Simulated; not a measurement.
What DFT gives for Ba2HN

```xyz
4
Lattice="4.0143 0.0000 0.0000 -2.0071 3.4765 0.0000 0.0000 -2.3176 6.8111" Properties=species:S:1:pos:R:3 pbc="T T T"
N     0.0000    2.3176    3.4056
Ba    0.0000    0.0000    4.9048
Ba    2.0071    1.1588    1.9063
H     0.0000    0.0000    0.0000
```

The numbers come from plane-wave PAW DFT: PBE, no spin polarisation, 420 eV, 8×8×8 Γ-centred k points, fermi-dirac occupations (width 0.1 eV). Nothing was relaxed.

**Question.** Which element gives electrons and which takes them?

**Answer.** Bader charges in e: Ba +1.25, H -0.75, N -1.76. In the mean Ba gives up most and N takes most.

**Question.** Describe some of the short contacts.

**Answer.** N–Ba at 2.76 Å: least valence density 0.24 e/Å³ and ELF 0.16 there, a closed-shell (ionic or weak) contact. Ba–H at 3.00 Å: least valence density 0.09 e/Å³ and ELF 0.13 there, a closed-shell (ionic or weak) contact. These are pseudo-fields; inside the PAW spheres they differ from the all-electron ones.

**Question.** Are the atoms at rest?

**Answer.** Nearly at rest: the largest force is 0.020 eV/Å.

**Question.** What does the stress say?

**Answer.** The pressure is 0.6 GPa (compression positive), so with the atoms held at these fractions the cell would first expand.

**Question.** What is the band gap?

**Answer.** The gap is 1.06 eV, indirect (the least direct gap found is 1.38 eV).

**Question.** Is it stable against the elements?

**Answer.** -0.51 eV an atom against the elements' usual phases (free molecules for gases, crystals otherwise, with no correction for O₂ or N₂), so it is bound against them; other compounds may still compete. Relaxing would lower it.

Origin: a database entry at a rescaled volume.

It took 30 s on 1 thread of Arm Neoverse V1, on a shared host, peak memory 0.41 GiB, starting from a saved density. The time holds forces, stress, Bader, DOS, bands, ELF.
